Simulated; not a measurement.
**Calculated 17O NMR of the central transition for Na₄Al₃Si₃ClO₁₂**

Cell: a Materials Project structure (computed, not necessarily an observed phase).

```yaml
crystal:
  lattice:
    - [8.86659, 0.00000, 0.00000]
    - [0.00000, 8.86659, 0.00000]
    - [0.00000, 0.00000, 8.86659]
  atoms:
    - { symbol: Na, position: [0.32201, 0.32201, 0.67799] }
    - { symbol: Na, position: [0.67799, 0.32201, 0.32201] }
    - { symbol: Na, position: [0.67799, 0.67799, 0.67799] }
    - { symbol: Na, position: [0.17799, 0.17799, 0.17799] }
    - { symbol: Na, position: [0.17799, 0.82201, 0.82201] }
    - { symbol: Na, position: [0.82201, 0.82201, 0.17799] }
    - { symbol: Na, position: [0.32201, 0.67799, 0.32201] }
    - { symbol: Na, position: [0.82201, 0.17799, 0.82201] }
    - { symbol: Al, position: [0.50000, 0.75000, 0.00000] }
    - { symbol: Al, position: [0.25000, 0.00000, 0.50000] }
    - { symbol: Al, position: [0.00000, 0.50000, 0.25000] }
    - { symbol: Al, position: [0.50000, 0.25000, 0.00000] }
    - { symbol: Al, position: [0.00000, 0.50000, 0.75000] }
    - { symbol: Al, position: [0.75000, 0.00000, 0.50000] }
    - { symbol: Si, position: [0.50000, 0.00000, 0.25000] }
    - { symbol: Si, position: [0.00000, 0.25000, 0.50000] }
    - { symbol: Si, position: [0.25000, 0.50000, 0.00000] }
    - { symbol: Si, position: [0.00000, 0.75000, 0.50000] }
    - { symbol: Si, position: [0.50000, 0.00000, 0.75000] }
    - { symbol: Si, position: [0.75000, 0.50000, 0.00000] }
    - { symbol: Cl, position: [0.50000, 0.50000, 0.50000] }
    - { symbol: Cl, position: [0.00000, 0.00000, 0.00000] }
    - { symbol: O, position: [0.36117, 0.06401, 0.64895] }
    - { symbol: O, position: [0.86117, 0.85105, 0.43599] }
    - { symbol: O, position: [0.64895, 0.36117, 0.06401] }
    - { symbol: O, position: [0.43599, 0.13883, 0.14895] }
    - { symbol: O, position: [0.13883, 0.85105, 0.56401] }
    - { symbol: O, position: [0.06401, 0.35105, 0.63883] }
    - { symbol: O, position: [0.63883, 0.93599, 0.64895] }
    - { symbol: O, position: [0.13883, 0.14895, 0.43599] }
    - { symbol: O, position: [0.56401, 0.86117, 0.14895] }
    - { symbol: O, position: [0.64895, 0.63883, 0.93599] }
    - { symbol: O, position: [0.36117, 0.93599, 0.35105] }
    - { symbol: O, position: [0.14895, 0.56401, 0.86117] }
    - { symbol: O, position: [0.35105, 0.63883, 0.06401] }
    - { symbol: O, position: [0.14895, 0.43599, 0.13883] }
    - { symbol: O, position: [0.06401, 0.64895, 0.36117] }
    - { symbol: O, position: [0.56401, 0.13883, 0.85105] }
    - { symbol: O, position: [0.93599, 0.64895, 0.63883] }
    - { symbol: O, position: [0.86117, 0.14895, 0.56401] }
    - { symbol: O, position: [0.85105, 0.43599, 0.86117] }
    - { symbol: O, position: [0.93599, 0.35105, 0.36117] }
    - { symbol: O, position: [0.85105, 0.56401, 0.13883] }
    - { symbol: O, position: [0.35105, 0.36117, 0.93599] }
    - { symbol: O, position: [0.63883, 0.06401, 0.35105] }
    - { symbol: O, position: [0.43599, 0.86117, 0.85105] }
```

Sites (sets of like atoms) are named by element and the number of their first atom in this list.

All values are calculated (DFT, PBE, plane waves and PAW, scalar-relativistic, 420 eV cutoff, Γ-centred 3×3×3 k-points, Fermi–Dirac smearing 0.02 eV), not measured.

17O has I = 5/2 and Q = -25.58 mb (Pyykkö 2018); at 7.05 T its Larmor frequency is ν₀ = 40.7 MHz. Only the quadrupole interaction is simulated: positions count from each site's isotropic chemical shift, and J coupling is left out, as are shift anisotropy and dipolar coupling, which fast spinning averages.

Question: Simulate the second-order pattern (fast magic-angle spinning, Gaussian broadening 0.2 kHz) of site O (1 Si at 1.62 Å, 1 Al at 1.74 Å, angle 137°; also 2 Na at 2.33–3.10 Å).

Answer: The calculation gives C_Q = -3.74 MHz and η = 0.30, so ν_Q = 0.560 MHz and the centre of gravity lies at -52.1 ppm (-2.12 kHz).

| offset (kHz) | height |
| --- | --- |
| -5.435 | 0 |
| -5.202 | 5 |
| -4.970 | 8 |
| -4.737 | 8 |
| -4.505 | 9 |
| -4.273 | 9 |
| -4.040 | 10 |
| -3.808 | 18 |
| -3.575 | 39 |
| -3.343 | 48 |
| -3.111 | 72 |
| -2.878 | 91 |
| -2.646 | 69 |
| -2.414 | 63 |
| -2.181 | 61 |
| -1.949 | 62 |
| -1.716 | 66 |
| -1.484 | 79 |
| -1.252 | 100 |
| -1.019 | 78 |
| -0.787 | 63 |
| -0.555 | 54 |
| -0.322 | 19 |
| -0.090 | 0 |

At O V_zz runs parallel to the line that joins its two neighbours (within 11°).

The largest force is 0.3 eV/Å, so the atoms aren't at the calculated equilibrium and relaxing them would move these values.

Timing: the run behind this (46 atoms in its input) needed 1.8 min (wall time) on one thread of Arm Neoverse V1. The command was `dft run input.yaml --threads 1 --pin off --max-ram 2560MiB --backend cpu --events-out ev --progress --plain --runs-dir out`. The host was shared, so the time is rough. The program was a development build.
